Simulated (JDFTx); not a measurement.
# NbRu under changes of volume

One of the cells (16.139 Å³/atom); the others are scaled copies at fixed shape and fractional positions:

```
Ru Nb
1.0
     3.18400    0.00000    0.00000
     0.00000    3.18400    0.00000
     0.00000    0.00000    3.18400
Ru Nb
1 1
Direct
  0.50000 0.50000 0.50000
  0.00000 0.00000 0.00000
```

* Program: JDFTx 1.7.0 (patched build)
* Functional: PBE
* Potentials or basis: PseudoDojo-SR-PBE-0.5-standard with smoothed tails
* Cutoff: 1143 eV
* Density cutoff: 9143 eV
* k mesh: 8 × 8 × 8
* Occupations: fermi-dirac, width 0.05 eV
* Spin: no spin polarisation

| volume (Å³/atom) | energy over the lowest point (meV/atom) | pressure (GPa) |
| --- | --- | --- |
| 15.171 | ? | ? |
| 15.494 | 11.63 | 8.1 |
| 15.817 | 0.81 | 2.9 |
| 16.139 | 0.00 | -1.9 |
| 16.462 | 8.21 | -6.1 |
| 16.785 | 24.53 | -9.9 |
| 17.108 | 48.13 | -13.3 |

What does the run at 15.171 Å³/atom give?

Energy over the lowest point 33.57 meV/atom; pressure 13.9 GPa.

Worked out: A Birch-Murnaghan fit of order 3 (a polynomial in V^(-2/3)) to the other rows has its minimum at 16.00 Å³/atom with B0 = V·E''(V) = 232 GPa and B' = 4.3. It gives 33.64 meV/atom at 15.171 Å³/atom, against the run's 33.57, and -dE/dV = 13.9 GPa, against 13.9.

Energies are extrapolated to zero smearing.

Run times: 7 timed runs behind this (PBE equation of state; inputs of 2 atoms) took 91 s to 1.8 min of wall time each (median 99 s), on one thread of Arm Neoverse V1. Launch command: `jdftx -c 1 -i NbRu.in -o NbRu.out`. The hosts were shared with other jobs.
